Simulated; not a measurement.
Input of a run:

Contents of input.yaml:

```yaml
crystal:
  lattice:
    - [0.0, 3.245, 3.245]
    - [3.245, 0.0, 3.245]
    - [3.245, 3.245, 0.0]
  atoms:
    - { symbol: La, position: [0.0, 0.0, 0.0] }
    - { symbol: Sb, position: [0.5, 0.5, 0.5] }
kpoints:
  mp_grid: { grid: [5, 5, 5] }
scf:
  occupations: { method: fermi_dirac, width: 0.05 }
hamiltonian:
  xc: pbe
  pseudopotentials: { kind: all_electron, lapw: { basis_error: 0.001 } }
output: {}
phonons:
  method: fd
  supercell: [1, 1, 1]
```

Potentials or basis: all-electron LAPW, scalar-relativistic.

The run is started by

```sh
$ dft run input.yaml --threads 2 --pin off --max-ram 6144MiB --backend cpu --events-out ev --progress --plain --runs-dir out
```

Question: Predict the highest phonon frequency at Γ.

Answer: 108 cm⁻¹.

Question: What does it give for the band gap on the k mesh?

Answer: None (metal or under the smearing width).

Phonon frequencies in cm⁻¹ (negative: imaginary):
| q point | frequencies |
| --- | --- |
| (0.000, 0.000, 0.000) | 0 0 0 108 108 108 |

Caveat: a metal's response needs a denser mesh. Spin-orbit coupling is left out, which matters for the levels of La, Sb.

The PBE phonon run behind this took 4.1 s on 2 threads of AMD EPYC 9R45 (Zen 5), with a peak memory of 0.33 GiB. The host was shared, and the program was a development build.
